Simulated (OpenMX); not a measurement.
# TlCl (Pm-3m) in OpenMX: further runs

Runs on TlCl. Level: PBE. Tasks: phonons, band structure, single point, equation of state.

Program: OpenMX 3.8.5. These are calculated values, not measurements. Logs are shortened: lines on timing, memory, paths and dates and some standing lists are left out, and cuts for length are marked.

**1. The structure**

The structure is cubic, space group Pm-3m (No. 221). Conventional cell: a = 3.834 Å, b = 3.834 Å, c = 3.834 Å, α = 90.00°, β = 90.00°, γ = 90.00°. Tl (site symmetry m-3m) is surrounded by 8 Cl at 3.32 Å. Cl (site symmetry m-3m) has 8 Tl at 3.32 Å as nearest neighbours.

**2. Phonons, PBE**

Potentials or basis: OpenMX 2013 PBE set, Tl8.0-s3p2d2f1, Cl7.0-s2p2d1f1, grid cutoff 700 Ry.

This step only gathers the single runs of the series.

Results:

```yaml
Highest_phonon_frequency_at_Γ_LO-TO_splitting_left_out: 60 cm⁻¹
```

Phonon frequencies in cm⁻¹ (negative: imaginary):
```csv
q point,frequencies
"(0.000, 0.000, 0.000)",0 0 0 60 60 60
```

Caveat: the basis has few d functions beyond the semicore shells, which can make volumes several per cent too large; cell and atoms weren't relaxed in this basis first, which shifts the frequencies; the basis of atomic orbitals isn't converged, which shifts pressures, moduli and gaps. The run has no spin-orbit coupling, so splittings on Tl are missing.

**3. Band structure, PBE**

Input file TlCl.dat:

```
System.CurrrentDirectory             ./
System.Name                          TlCl
DATA.PATH                            ./DFT_DATA13
level.of.stdout                      1
level.of.fileout                     0
Species.Number                       2
<Definition.of.Atomic.Species
  Tl  Tl8.0-s3p2d2           Tl_PBE13
  Cl  Cl7.0-s2p2d1           Cl_PBE13
Definition.of.Atomic.Species>

Atoms.Number                         2
Atoms.SpeciesAndCoordinates.Unit     FRAC
<Atoms.SpeciesAndCoordinates
    1  Tl    0.0000000000    0.0000000000    0.0000000000   9.500  9.500
    2  Cl    0.5000000000    0.5000000000    0.5000000000   3.500  3.500
Atoms.SpeciesAndCoordinates>

Atoms.UnitVectors.Unit               Ang
<Atoms.UnitVectors
     3.8340000000    0.0000000000    0.0000000000
     0.0000000000    3.8340000000    0.0000000000
     0.0000000000    0.0000000000    3.8340000000
Atoms.UnitVectors>

scf.XcType                           GGA-PBE
scf.SpinPolarization                 off
scf.ElectronicTemperature            580.226
scf.energycutoff                     500.0
scf.maxIter                          100
scf.EigenvalueSolver                 band
scf.Kgrid                            7 7 7
scf.Mixing.Type                      rmm-diisk
scf.Init.Mixing.Weight               0.05
scf.Min.Mixing.Weight                0.001
scf.Max.Mixing.Weight                0.3
scf.Mixing.History                   25
scf.Mixing.StartPulay                8
scf.criterion                        1.0e-8
scf.stress.tensor                    on
MD.Type                              nomd
Band.dispersion                      on
Band.Nkpath                          6
<Band.kpath
    8   0.000000  0.000000  0.000000    0.000000  0.500000  0.000000  G X
    8   0.000000  0.500000  0.000000    0.500000  0.500000  0.000000  X M
   11   0.500000  0.500000  0.000000    0.000000  0.000000  0.000000  M G
   14   0.000000  0.000000  0.000000    0.500000  0.500000  0.500000  G R
   11   0.500000  0.500000  0.500000    0.000000  0.500000  0.000000  R X
    8   0.500000  0.500000  0.000000    0.500000  0.500000  0.500000  M R
Band.kpath>
```

Potentials or basis: OpenMX 2013 PBE set, Tl8.0-s3p2d2, Cl7.0-s2p2d1, grid cutoff 500 Ry.

Started as:

```sh
> openmx TlCl.dat -nt 1 > TlCl.std
```

TlCl.out:

```text
Required cutoff energy (Ryd) for 3D-grids = 500.0000
      Used cutoff energy (Ryd) for 3D-grids = 470.0433, 470.0433, 470.0433
  Num. of grids of a-, b-, and c-axes = 50, 50, 50

  Num.Grid1.    50
  Num.Grid2.    50
  Num.Grid3.    50

  Cell_Volume =    380.323212644247 (Bohr^3)
  GridVol     =      0.003042585701 (Bohr^3)
  Cell vectors (bohr) of the grid cell (gtv)
    gtv_a =  0.144904188804,  0.000000000000,  0.000000000000
    gtv_b =  0.000000000000,  0.144904188804,  0.000000000000
    gtv_c =  0.000000000000,  0.000000000000,  0.144904188804
    |gtv_a| =  0.144904188804
    |gtv_b| =  0.144904188804
    |gtv_c| =  0.144904188804

***********************************************************

***********************************************************
                  SCF history at MD= 1
***********************************************************

   SCF=   1  NormRD=  1.000000000000  Uele= -26.297115751230
   SCF=   2  NormRD=  0.783904061509  Uele= -26.325214523964
   SCF=   3  NormRD=  0.584753891118  Uele= -26.378299514584
   SCF=   4  NormRD=  0.287587952929  Uele= -26.475370516081
   SCF=   5  NormRD=  0.189783083993  Uele= -26.529156476447
   SCF=   6  NormRD=  0.139228917391  Uele= -26.557666550871
   SCF=   7  NormRD=  0.101502216204  Uele= -26.572973342992
   SCF=   8  NormRD=  0.072977406727  Uele= -26.581221509830
   SCF=   9  NormRD=  0.006994930890  Uele= -26.589994305375
   SCF=  10  NormRD=  0.001051566746  Uele= -26.589315579767
   SCF=  11  NormRD=  0.000184746966  Uele= -26.589189462822
   SCF=  12  NormRD=  0.000004442860  Uele= -26.589126939259
   SCF=  13  NormRD=  0.000000173754  Uele= -26.589125995496
   SCF=  14  NormRD=  0.000000000922  Uele= -26.589126020224
   SCF=  15  NormRD=  0.000000000041  Uele= -26.589126021453

***********************************************************
        Total energy (Hartree) at MD = 1
***********************************************************

  Uele.        -26.589126021453

  Ukin.         54.378593564184
  UH0.       -1176.525254744028
  UH1.           0.012429884888
  Una.         -38.266710827901
  Unl.         -20.855872622103
  Uxc0.        -10.923261886024
  Uxc1.        -10.923261886024
  Ucore.      1050.526831918276
  Uhub.          0.000000000000
  Ucs.           0.000000000000
  Uzs.           0.000000000000
  Uzo.           0.000000000000
  Uef.           0.000000000000
  UvdW           0.000000000000
  Utot.       -152.576506598733

  Note:
[... 19 lines left out ...]
  (see also PRB 72, 045121(2005) for the energy contributions)

  Chemical potential (Hartree)      -0.175781250000

***********************************************************
           Eigenvalues (Hartree) of SCF KS-eq.
***********************************************************

   Chemical Potential (Hatree) =  -0.17578125000000
   Number of States            =  26.00000000000004
   Eigenvalues
              Up-spin           Down-spin

   kloop=0
   k1=  -0.42857 k2=  -0.42857 k3=  -0.42857

    1   -2.81526950235704  -2.81526950235704
    2   -2.81526938739021  -2.81526938739021
    3   -2.81526937709480  -2.81526937709480
    4   -0.70726055072818  -0.70726055072818
    5   -0.58728118752329  -0.58728118752329
    6   -0.58728117675383  -0.58728117675383
[... 11 lines left out ...]
   18    0.24586656154265   0.24586656154265
   19    0.24586691334138   0.24586691334138
   [... 13 higher levels ...]

   kloop=1
   k1=  -0.42857 k2=  -0.42857 k3=  -0.28571

    1   -2.81526769867270  -2.81526769867270
    2   -2.81526740725036  -2.81526740725036
    3   -2.81526129607815  -2.81526129607815
    4   -0.70977083938768  -0.70977083938768
    5   -0.58625291454315  -0.58625291454315
    6   -0.58582487881058  -0.58582487881058
[... 11 lines left out ...]
   18    0.23194161593857   0.23194161593857
   19    0.23446840869009   0.23446840869009
   [... 13 higher levels ...]

   [... 169 further k-points ...]

   kloop=171
   k1=   0.00000 k2=  -0.00000 k3=   0.00000

    1   -2.81522947792134  -2.81522947792134
    2   -2.81522946386681  -2.81522946386681
    3   -2.81522946093356  -2.81522946093356
    4   -0.72665728452638  -0.72665728452638
    5   -0.58969850326682  -0.58969850326682
    6   -0.58969849063621  -0.58969849063621
[... 11 lines left out ...]
   18    0.06985714093813   0.06985714093813
   19    0.26889931471714   0.26889931471714
   [... 13 higher levels ...]

***********************************************************
                   Mulliken populations
***********************************************************

  Total spin moment (muB)   0.000000000

                    Up spin      Down spin     Sum           Diff
      1   Tl      9.322698755  9.322698755  18.645397510   0.000000000
      2   Cl      3.677301245  3.677301245   7.354602490   0.000000000

 Sum of MulP: up   =    13.00000 down          =    13.00000
              total=    26.00000 ideal(neutral)=    26.00000

  Decomposed Mulliken populations

    1   Tl          Up spin      Down spin     Sum           Diff
            multiple
  s           0    0.938973991  0.938973991   1.877947983   0.000000000
   sum over m      0.938973991  0.938973991   1.877947983   0.000000000
  s           1    0.003007240  0.003007240   0.006014479   0.000000000
   sum over m      0.003007240  0.003007240   0.006014479   0.000000000
  s           2   -0.000151761 -0.000151761  -0.000303522   0.000000000
   sum over m     -0.000151761 -0.000151761  -0.000303522   0.000000000
   sum over m+mul  0.941829470  0.941829470   1.883658940   0.000000000
  px          0    0.999949779  0.999949779   1.999899559   0.000000000
  py          0    0.999949780  0.999949780   1.999899559   0.000000000
  pz          0    0.999949774  0.999949774   1.999899549   0.000000000
   sum over m      2.999849333  2.999849333   5.999698667   0.000000000
  px          1    0.101687442  0.101687442   0.203374883   0.000000000
  py          1    0.101687856  0.101687856   0.203375712   0.000000000
  pz          1    0.101687829  0.101687829   0.203375658   0.000000000
   sum over m      0.305063127  0.305063127   0.610126253   0.000000000
   sum over m+mul  3.304912460  3.304912460   6.609824920   0.000000000
  d3z^2-r^2   0    0.997689043  0.997689043   1.995378086   0.000000000
  dx^2-y^2    0    0.997689047  0.997689047   1.995378094   0.000000000
  dxy         0    0.998981272  0.998981272   1.997962543   0.000000000
  dxz         0    0.998981270  0.998981270   1.997962540   0.000000000
  dyz         0    0.998981275  0.998981275   1.997962550   0.000000000
   sum over m      4.992321906  4.992321906   9.984643813   0.000000000
  d3z^2-r^2   1    0.003030789  0.003030789   0.006061578   0.000000000
  dx^2-y^2    1    0.003030864  0.003030864   0.006061728   0.000000000
  dxy         1    0.025857743  0.025857743   0.051715486   0.000000000
  dxz         1    0.025857732  0.025857732   0.051715463   0.000000000
  dyz         1    0.025857791  0.025857791   0.051715582   0.000000000
   sum over m      0.083634919  0.083634919   0.167269837   0.000000000
   sum over m+mul  5.075956825  5.075956825  10.151913650   0.000000000

    2   Cl          Up spin      Down spin     Sum           Diff
            multiple
  s           0    0.973916879  0.973916879   1.947833759   0.000000000
   sum over m      0.973916879  0.973916879   1.947833759   0.000000000
  s           1   -0.000865492 -0.000865492  -0.001730984   0.000000000
   sum over m     -0.000865492 -0.000865492  -0.001730984   0.000000000
   sum over m+mul  0.973051387  0.973051387   1.946102774   0.000000000
  px          0    0.890498230  0.890498230   1.780996460   0.000000000
  py          0    0.890498048  0.890498048   1.780996096   0.000000000
  pz          0    0.890498035  0.890498035   1.780996071   0.000000000
   sum over m      2.671494313  2.671494313   5.342988627   0.000000000
  px          1    0.005373710  0.005373710   0.010747419   0.000000000
  py          1    0.005373702  0.005373702   0.010747405   0.000000000
  pz          1    0.005373697  0.005373697   0.010747395   0.000000000
   sum over m      0.016121109  0.016121109   0.032242219   0.000000000
   sum over m+mul  2.687615423  2.687615423   5.375230846   0.000000000
  d3z^2-r^2   0    0.001784387  0.001784387   0.003568775   0.000000000
  dx^2-y^2    0    0.001784387  0.001784387   0.003568774   0.000000000
  dxy         0    0.004355210  0.004355210   0.008710419   0.000000000
  dxz         0    0.004355210  0.004355210   0.008710419   0.000000000
  dyz         0    0.004355242  0.004355242   0.008710483   0.000000000
   sum over m      0.016634435  0.016634435   0.033268870   0.000000000
   sum over m+mul  0.016634435  0.016634435   0.033268870   0.000000000

***********************************************************
       xyz-coordinates (Ang) and forces (Hartree/Bohr)
***********************************************************

<coordinates.forces
  2
    1    Tl     0.00000   0.00000   0.00000  -0.000000000003 -0.000000000000 -0.000000000000
    2    Cl     1.91700   1.91700   1.91700   0.000000000004 -0.000000000000 -0.000000000000
coordinates.forces>

***********************************************************
       Fractional coordinates of the final structure
***********************************************************

     1     Tl     0.00000000000000   0.00000000000000   0.00000000000000
     2     Cl     0.50000000000000   0.50000000000000   0.50000000000000
```

It took 54 s on 1 thread of Arm Neoverse V2, shared host; peak memory 1.1 GiB.

What came out:

- Free energy: -4151.8183 eV
- Pressure: 1.9 GPa
- Band gap along the path: 2.25 eV, direct
- Mulliken charges: Tl +0.35; Cl -0.35 e

Levels at the corners of the path, in eV from the valence-band top:
```csv
point,band 9,band 10,band 11,band 12,band 13,band 14,band 15,band 16,band 17,band 18
Γ,-9.84,-4.56,-1.54,-1.54,-1.54,7.80,7.80,7.87,7.87,7.87
X,-9.83,-5.47,-1.12,-1.12,0.00,2.25,6.63,6.63,11.78,12.47
M,-9.76,-3.37,-3.01,-3.01,-1.06,4.95,4.95,8.62,9.16,11.62
Γ,-9.84,-4.56,-1.54,-1.54,-1.54,7.80,7.80,7.87,7.87,7.87
R,-9.76,-2.14,-2.04,-2.04,-2.04,2.51,2.51,2.51,13.04,13.04
X|M,-9.83,-5.47,-1.12,-1.12,0.00,2.25,6.63,6.63,11.78,12.47
R,-9.76,-2.14,-2.04,-2.04,-2.04,2.51,2.51,2.51,13.04,13.04
```

Caveat: the basis has few d functions beyond the semicore shells, which can make volumes several per cent too large; Mulliken charges move with the basis; spin-orbit coupling is left out, which moves the levels of the heavy elements; the basis of atomic orbitals isn't converged, which shifts pressures, moduli and gaps.

**4. Single point, PBE, 28.18 Å³/atom**

TlCl.dat, as its differences from that of step 3:

```diff
@@ -39,13 +39,2 @@
 scf.criterion                        1.0e-8
-scf.stress.tensor                    on
 MD.Type                              nomd
-Band.dispersion                      on
-Band.Nkpath                          6
-<Band.kpath
-    8   0.000000  0.000000  0.000000    0.000000  0.500000  0.000000  G X
-    8   0.000000  0.500000  0.000000    0.500000  0.500000  0.000000  X M
-   11   0.500000  0.500000  0.000000    0.000000  0.000000  0.000000  M G
-   14   0.000000  0.000000  0.000000    0.500000  0.500000  0.500000  G R
-   11   0.500000  0.500000  0.500000    0.000000  0.500000  0.000000  R X
-    8   0.500000  0.500000  0.000000    0.500000  0.500000  0.500000  M R
-Band.kpath>
```

Potentials or basis: OpenMX 2013 PBE set, Tl8.0-s3p2d2, Cl7.0-s2p2d1, fixed grid of 50 × 50 × 50 points.

Started as:

```sh
> openmx TlCl.dat -nt 1 > TlCl.std
```

TlCl.out:

```text
Required cutoff energy (Ryd) for 3D-grids = 500.0000
      Used cutoff energy (Ryd) for 3D-grids = 470.0433, 470.0433, 470.0433
  Num. of grids of a-, b-, and c-axes = 50, 50, 50

  Num.Grid1.    50
  Num.Grid2.    50
  Num.Grid3.    50

  Cell_Volume =    380.323212644247 (Bohr^3)
  GridVol     =      0.003042585701 (Bohr^3)
  Cell vectors (bohr) of the grid cell (gtv)
    gtv_a =  0.144904188804,  0.000000000000,  0.000000000000
    gtv_b =  0.000000000000,  0.144904188804,  0.000000000000
    gtv_c =  0.000000000000,  0.000000000000,  0.144904188804
    |gtv_a| =  0.144904188804
    |gtv_b| =  0.144904188804
    |gtv_c| =  0.144904188804

***********************************************************

***********************************************************
                  SCF history at MD= 1
***********************************************************

   SCF=   1  NormRD=  1.000000000000  Uele= -26.297115751230
   SCF=   2  NormRD=  0.783904061509  Uele= -26.325214523964
   SCF=   3  NormRD=  0.584753891118  Uele= -26.378299514584
   SCF=   4  NormRD=  0.287587952929  Uele= -26.475370516081
[... 179 lines left out ...]
   sum over m      4.992321906  4.992321906   9.984643813   0.000000000
  d3z^2-r^2   1    0.003030789  0.003030789   0.006061578   0.000000000
  dx^2-y^2    1    0.003030864  0.003030864   0.006061728   0.000000000
  dxy         1    0.025857743  0.025857743   0.051715486   0.000000000
  dxz         1    0.025857732  0.025857732   0.051715463   0.000000000
  dyz         1    0.025857791  0.025857791   0.051715582   0.000000000
   sum over m      0.083634919  0.083634919   0.167269837   0.000000000
   sum over m+mul  5.075956825  5.075956825  10.151913650   0.000000000

    2   Cl          Up spin      Down spin     Sum           Diff
            multiple
  s           0    0.973916879  0.973916879   1.947833759   0.000000000
   sum over m      0.973916879  0.973916879   1.947833759   0.000000000
  s           1   -0.000865492 -0.000865492  -0.001730984   0.000000000
   sum over m     -0.000865492 -0.000865492  -0.001730984   0.000000000
   sum over m+mul  0.973051387  0.973051387   1.946102774   0.000000000
  px          0    0.890498230  0.890498230   1.780996460   0.000000000
  py          0    0.890498048  0.890498048   1.780996096   0.000000000
  pz          0    0.890498035  0.890498035   1.780996071   0.000000000
   sum over m      2.671494313  2.671494313   5.342988627   0.000000000
  px          1    0.005373710  0.005373710   0.010747419   0.000000000
  py          1    0.005373702  0.005373702   0.010747405   0.000000000
  pz          1    0.005373697  0.005373697   0.010747395   0.000000000
   sum over m      0.016121109  0.016121109   0.032242219   0.000000000
   sum over m+mul  2.687615423  2.687615423   5.375230846   0.000000000
  d3z^2-r^2   0    0.001784387  0.001784387   0.003568775   0.000000000
  dx^2-y^2    0    0.001784387  0.001784387   0.003568774   0.000000000
  dxy         0    0.004355210  0.004355210   0.008710419   0.000000000
  dxz         0    0.004355210  0.004355210   0.008710419   0.000000000
  dyz         0    0.004355242  0.004355242   0.008710483   0.000000000
   sum over m      0.016634435  0.016634435   0.033268870   0.000000000
   sum over m+mul  0.016634435  0.016634435   0.033268870   0.000000000

***********************************************************
       xyz-coordinates (Ang) and forces (Hartree/Bohr)
***********************************************************

<coordinates.forces
  2
    1    Tl     0.00000   0.00000   0.00000  -0.000000000003 -0.000000000000 -0.000000000000
    2    Cl     1.91700   1.91700   1.91700   0.000000000004 -0.000000000000 -0.000000000000
coordinates.forces>

***********************************************************
       Fractional coordinates of the final structure
***********************************************************

     1     Tl     0.00000000000000   0.00000000000000   0.00000000000000
     2     Cl     0.50000000000000   0.50000000000000   0.50000000000000
```

Run time: 49 s. Hardware: 1 thread of Arm Neoverse V2, shared host; peak memory 1.1 GiB.

Results:

```yaml
Free_energy: -4151.8183 eV
Band_gap_on_the_k_mesh: 2.69 eV, direct
Mulliken_charges: Tl +0.35; Cl -0.35 e
```

Caveat: the basis has few d functions beyond the semicore shells, which can make volumes several per cent too large; Mulliken charges move with the basis; spin-orbit coupling is left out, which as a rule narrows the gap of such compounds by several tenths of an eV; an odd mesh through Γ misses points on the zone boundary, where band edges often lie; the basis of atomic orbitals isn't converged, which shifts pressures, moduli and gaps.

**5. Single point, PBE, 27.62 Å³/atom (volume scaled by 0.98)**

TlCl.dat, as its differences from that of step 4:

```diff
@@ -20,5 +20,5 @@
 <Atoms.UnitVectors
-     3.8340000000    0.0000000000    0.0000000000
-     0.0000000000    3.8340000000    0.0000000000
-     0.0000000000    0.0000000000    3.8340000000
+     3.8082676810    0.0000000000    0.0000000000
+     0.0000000000    3.8082676810    0.0000000000
+     0.0000000000    0.0000000000    3.8082676810
 Atoms.UnitVectors>
@@ -28,3 +28,2 @@
 scf.ElectronicTemperature            580.226
-scf.energycutoff                     500.0
 scf.maxIter                          100
@@ -40 +39,3 @@
 MD.Type                              nomd
+scf.Ngrid                            50 50 50
+scf.energycutoff                     500.0
```

Started as:

```sh
> openmx TlCl.dat -nt 1 > TlCl.std
```

Run time: 53 s. Hardware: 1 thread of Arm Neoverse V2, shared host; peak memory 1.1 GiB.

Results (log left out):

| Property | Result |
| --- | --- |
| Free energy | -4151.8027 eV |
| Band gap on the k mesh | 2.67 eV, direct |
| Mulliken charges | Tl +0.35; Cl -0.35 e |

Caveat: the basis has few d functions beyond the semicore shells, which can make volumes several per cent too large; Mulliken charges move with the basis; spin-orbit coupling is left out, which as a rule narrows the gap of such compounds by several tenths of an eV; an odd mesh through Γ misses points on the zone boundary, where band edges often lie; the basis of atomic orbitals isn't converged, which shifts pressures, moduli and gaps.

(Part 1 of 2 ends here.)
